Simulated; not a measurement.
# HfN: the effect of functional

Crystal: HfN.

```
CELL_PARAMETERS angstrom
0.00000 2.50297 2.50297
2.50297 0.00000 2.50297
2.50297 2.50297 0.00000
ATOMIC_POSITIONS crystal
Hf 0.00000 0.00000 0.00000
N 0.25000 0.25000 0.25000
```

The cell comes from a database or a generator and needn't be the stable form of this composition.

The cell isn't the ideal one: volume scaled by 1.06.

Alike in all runs:

| Quantity | Value |
| --- | --- |
| Program | unnamed code |
| Task | single point |
| Potentials or basis | all-electron LAPW, scalar-relativistic |
| Basis error allowed | 0.001 eV/atom |
| k mesh | 9 × 9 × 9 |
| Occupations | fermi-dirac, width 0.05 eV |
| Spin | no spin polarisation |

```csv
functional,cutoff,pressure (GPa)
LDA,375 eV (chosen from the basis error),?
PBEsol,375 eV (chosen from the basis error),-14.4
r2SCAN,376 eV (chosen from the basis error),-12.2
```

Task: What does the run with functional LDA give?

Result: Pressure -18.5 GPa.

Runs at the PBE level aren't shown here.

Wall-clock times with 2 atoms in the input: LDA single point, 24 s; PBEsol single point, 26 s; r2SCAN single point, 38 s. They ran on one thread of Arm Neoverse V1. This isn't a like-for-like benchmark. The hosts were shared, and the program was a development build.
